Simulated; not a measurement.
Crystal: CuO (Tenorite).

```
Cu O
1.0
     2.34185   -1.71130    0.00000
     2.34185    1.71130    0.00000
    -0.85003    0.00000    5.05787
Cu O
2 2
Direct
  0.50000 0.00000 0.50000
  0.00000 0.50000 0.00000
  0.41840 0.58160 0.75000
  0.58160 0.41840 0.25000
```

Base run:

| Property | Result |
| --- | --- |
| Program | unnamed code |
| Functional | PBE |
| Potentials or basis | all-electron LAPW, scalar-relativistic |
| Cutoff | 406 eV |
| Density cutoff | 1625 eV |
| Basis error allowed | 0.002 eV/atom |
| k mesh | 10 × 10 × 5 |
| Occupations | fermi-dirac, width 0.05 eV |
| Spin | no spin polarisation |

Its results: pressure 5.7 GPa; largest force 0.259 eV/Å.

After a change of settings the same cell gave: pressure -9.5 GPa; largest force 0.464 eV/Å. Which change was it?
A. functional from PBE to PBEsol; potentials or basis from all-electron LAPW, scalar-relativistic to all-electron LAPW, inner shells corrected to Dirac's equation
B. functional from PBE to PBEsol; potentials or basis from all-electron LAPW, scalar-relativistic to all-electron LAPW, non-relativistic
C. functional from PBE to LDA
D. functional from PBE to PBEsol; basis error allowed from 0.002 eV/atom to 0.001 eV/atom

C.

LDA binds more tightly than PBE, so the same cell stands under less pressure.

Caveats: the run has no spin polarisation.

Not every run made on this cell is shown here.

Wall times with 4 atoms in the input: PBE band structure, 39 s; LDA band structure, 39 s; PBEsol band structure (4 runs), 24 to 43 s each; PBEsol single point, 46 s. They ran on 2 threads of AMD EPYC 7R13 (Zen 3) or Arm Neoverse V2. The times give a sense of scale, and aren't a controlled comparison. The hosts were shared, and the program was a development build.
